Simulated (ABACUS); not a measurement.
# TiPbO3 (Pm-3m) in ABACUS: reference runs, part 2 of 2

ABACUS 3.10.1.

### Step 3. Single point, PBE (atoms moved at random, drawn with an rms of 0.05 Å)

Contents of INPUT:

```
INPUT_PARAMETERS
suffix              TiPbO3
calculation         scf
basis_type          pw
pseudo_dir          ./
symmetry            1
dft_functional      pbe
ecutwfc             84
pseudo_rcut         10
nspin               1
nbands              27
ks_solver           dav
smearing_method     fd
smearing_sigma      0.00367493
scf_thr             1e-08
scf_nmax            100
mixing_type         broyden
mixing_beta         0.7
cal_force           1
cal_stress          1
out_chg             1
out_pot             2
out_elf             1
```

Contents of STRU:

```
ATOMIC_SPECIES
Pb 207.2000 Pb.upf
Ti 47.8670 Ti.upf
O 15.9990 O.upf

LATTICE_CONSTANT
1.8897261246

LATTICE_VECTORS
3.9690490000 0.0000000000 0.0000000000
0.0000000000 3.9690490000 0.0000000000
0.0000000000 0.0000000000 3.9690490000

ATOMIC_POSITIONS
Direct

Pb
0.0
1
0.0074800000 -0.0065810000 -0.0047500000 1 1 1

Ti
0.0
1
0.5039480000 0.5038500000 0.5146700000 1 1 1

O
0.0
3
-0.0042300000 0.5059310000 0.5039540000 1 1 1
0.5025880000 0.4952370000 -0.0101970000 1 1 1
0.5044000000 -0.0017630000 0.5054220000 1 1 1
```

Contents of KPT:

```
K_POINTS
0
Gamma
7 7 7 0 0 0
```

Potentials or basis: PseudoDojo NC SR 0.4.1 PBE standard, plane waves.

On the command line:

```
> OMP_NUM_THREADS=1 mpirun -np 4 abacus > log
```

running log:

```text
ABACUS v3.10.1

               Atomic-orbital Based Ab-initio Computation at UStc

 ------------------------------------------------------------------------------------

 READING GENERAL INFORMATION
                           global_out_dir = OUT.TiPbO3/
                           global_in_card = INPUT
                               pseudo_dir = ./
                              orbital_dir =
                                    DSIZE = 4
                                    GSIZE = 1

 READING UNITCELL INFORMATION
                                    ntype = 3
                  lattice constant (Bohr) = 1.88973
              lattice constant (Angstrom) = 1

 READING ATOM TYPE 1
                               atom label = Pb
                      L=0, number of zeta = 1
                      L=1, number of zeta = 1
                      L=2, number of zeta = 1
             number of atom for this type = 1

 READING ATOM TYPE 2
                               atom label = Ti
                      L=0, number of zeta = 1
                      L=1, number of zeta = 1
                      L=2, number of zeta = 1
             number of atom for this type = 1

 READING ATOM TYPE 3
                               atom label = O
                      L=0, number of zeta = 1
                      L=1, number of zeta = 1
                      L=2, number of zeta = 1
             number of atom for this type = 3

                        TOTAL ATOM NUMBER = 5
DIRECT COORDINATES
    atom                   x                   y                   z     mag                  vx                  vy                  vz
taud_Pb1            0.0074800000        0.9934190000        0.9952500000  0.0000        0.0000000000        0.0000000000        0.0000000000
taud_Ti1            0.5039480000        0.5038500000        0.5146700000  0.0000        0.0000000000        0.0000000000        0.0000000000
taud_O1            0.9957700000        0.5059310000        0.5039540000  0.0000        0.0000000000        0.0000000000        0.0000000000
taud_O2            0.5025880000        0.4952370000        0.9898030000  0.0000        0.0000000000        0.0000000000        0.0000000000
taud_O3            0.5044000000        0.9982370000        0.5054220000  0.0000        0.0000000000        0.0000000000        0.0000000000

                          Volume (Bohr^3) = 421.945
                             Volume (A^3) = 62.5257

 Lattice vectors: (Cartesian coordinate: in unit of a_0)
             +3.96905                  +0                  +0
                   +0            +3.96905                  +0
                   +0                  +0            +3.96905
 Reciprocal vectors: (Cartesian coordinate: in unit of 2 pi/a_0)
             +0.25195                  -0                  +0
                   -0            +0.25195                  -0
                   +0                  -0            +0.25195
 The esolver type has been set to : ksdft_pw

                PAO radial cut off (Bohr) = 10

 Read in pseudopotential file is Pb.upf
                     pseudopotential type = NC
          exchange-correlation functional = PBE
                 nonlocal core correction = 1
                        valence electrons = 14
                                     lmax = 2
                           number of zeta = 3
                     number of projectors = 6
                           L of projector = 0
                           L of projector = 0
                           L of projector = 1
                           L of projector = 1
                           L of projector = 2
                           L of projector = 2
                PAO radial cut off (Bohr) = 10

 Read in pseudopotential file is Ti.upf
                     pseudopotential type = NC
          exchange-correlation functional = PBE
                 nonlocal core correction = 1
                        valence electrons = 12
                                     lmax = 2
                           number of zeta = 4
                     number of projectors = 6
                           L of projector = 0
                           L of projector = 0
                           L of projector = 1
                           L of projector = 1
                           L of projector = 2
[... 161 lines left out ...]
              fft grid for wave functions = [ 45, 45, 45 ]
                    number of plane waves = 6667
                         number of sticks = 429

 PARALLEL PW FOR WAVE FUNCTIONS
     PROC   COLUMNS(POT)             PW
        1            106           1668
        2            108           1666
        3            108           1666
        4            107           1667
 --------------- sum -------------------
        4            429           6667

 SETUP NONLOCAL PSEUDOPOTENTIALS IN PLANE WAVE BASIS
 Pb non-local projectors:
 projector 1 L=0
 projector 2 L=0
 projector 3 L=1
 projector 4 L=1
 projector 5 L=2
 projector 6 L=2
 Ti non-local projectors:
 projector 1 L=0
 projector 2 L=0
 projector 3 L=1
 projector 4 L=1
 projector 5 L=2
 projector 6 L=2
 O non-local projectors:
 projector 1 L=0
 projector 2 L=0
 projector 3 L=1
 projector 4 L=1
 projector 5 L=2
      TOTAL NUMBER OF NONLOCAL PROJECTORS = 75

 Init Non-Local PseudoPotential table :
 Init Non-Local-Pseudopotential done.

                                     npwx = 1395

 Make real space PAO into reciprocal space.
       max mesh points in Pseudopotential = 1001
     dq(describe PAO in reciprocal space) = 0.01
                                    max q = 1104

 number of pseudo atomic orbitals for Pb is 3
WARNING: norm of atomic wavefunction # 3 of atomic type Pb is 0.999464, renormalized

 number of pseudo atomic orbitals for Ti is 4
WARNING: norm of atomic wavefunction # 3 of atomic type Ti is 0.999984, renormalized
WARNING: norm of atomic wavefunction # 4 of atomic type Ti is 0.999619, renormalized

 number of pseudo atomic orbitals for O is 2

 -------------------------------------------
 SELF-CONSISTENT
 -------------------------------------------
                                 init_chg = atomic

 PW ALGORITHM --------------- ION=   1  ELEC=   1--------------------------------

 Density error is 1.96296948197
                          Error Threshold = 0.01
----------------------------------------------------------
     Energy           Rydberg                 eV
----------------------------------------------------------
 E_KohnSham     -358.1354063062      -4872.6821813097
 E_Harris       -356.6776788488      -4852.8487817582
 E_Fermi        0.8054252886         10.9583732385
----------------------------------------------------------
[... 147 lines left out ...]
 Density error is 4.72164274308e-09
                          Error Threshold = 5.27859971178e-11
----------------------------------------------------------
     Energy           Rydberg                 eV
----------------------------------------------------------
 E_KohnSham     -359.0601809574      -4885.2643859314
 E_KS(sigma->0) -359.0601809574      -4885.2643859312
 E_Harris       -359.0598373538      -4885.2597109653
 E_band         -11.6031307850       -157.8686933151
 E_one_elec     -78.6451584553       -1070.0222751051
 E_Hartree      68.6326806437        933.7955257681
 E_xc           -82.5096732415       -1122.6016962022
 E_Ewald        -266.5380299042      -3626.4359403918
 E_entropy(-TS) -0.0000000000        -0.0000000005
 E_descf        0.0000000000         0.0000000000
 E_exx          0.0000000000         0.0000000000
 E_Fermi        0.8398887458         11.4272726290
----------------------------------------------------------

 charge density convergence is achieved
 final etot is -4885.2643859 eV
 EFERMI = 11.427272629 eV
The vacuum level is 11.466322786 eV

 STATE ENERGY(eV) AND OCCUPATIONS    NSPIN == 1
 1/172 kpoint (Cartesian) = 0.0000 0.0000 0.0000 (1365 pws)
       1       -46.1567     0.00583090
       2       -22.4231     0.00583090
       3       -22.3994     0.00583090
       4       -22.3973     0.00583090
       5       -7.12315     0.00583090
       6       -6.09359     0.00583090
[... 164 lines left out ...]
      26        14.8448    2.41200e-32
      27        15.3464    1.06153e-36

[... levels at 166 further k points ...]

------------------------------------------------------------------------------------------
 TOTAL-FORCE (eV/Angstrom)
------------------------------------------------------------------------------------------
                       Pb1        -0.0365915137         0.0565424518         0.0932266779
                       Ti1         0.1098926752        -0.0479076061        -0.0299460163
                        O1         0.2444615637        -0.0798352321        -0.2170550085
                        O2        -0.1466872864         0.0498439059         0.3879272924
                        O3        -0.1710754389         0.0213564805        -0.2341529455
------------------------------------------------------------------------------------------

----------------------------------------------------------------
 TOTAL-STRESS (KBAR)
----------------------------------------------------------------
         0.2206279174        -0.5022875321        -0.9655887136
        -0.5022875321        -0.1186838357         0.6510907640
        -0.9655887136         0.6510907640         9.1163310540
----------------------------------------------------------------
 TOTAL-PRESSURE: 3.072758 KBAR

 --------------------------------------------
 !FINAL_ETOT_IS -4885.2643859314039219 eV
 --------------------------------------------
```

Results:

```yaml
Free_energy: -4885.2644 eV
Pressure: 0.3 GPa
Largest_force: 0.418 eV/Å
Band_gap_on_the_k_mesh: 1.92 eV, indirect (least direct gap 1.93 eV)
```

Forces in eV/Å, atoms in the order of the input:
```
Pb  -0.037  0.057  0.093
Ti   0.110 -0.048 -0.030
O    0.244 -0.080 -0.217
O   -0.147  0.050  0.388
O   -0.171  0.021 -0.234
```

Stress tensor (GPa, compression positive):
```
 0.02 -0.05 -0.10
-0.05 -0.01  0.07
-0.10  0.07  0.91
```

Caveat: there are fewer bands than atomic start orbitals, so a level may be missed at k points of high symmetry; spin-orbit coupling is left out, which as a rule narrows the gap of such compounds by several tenths of an eV; an odd mesh through Γ misses points on the zone boundary, where band edges often lie.
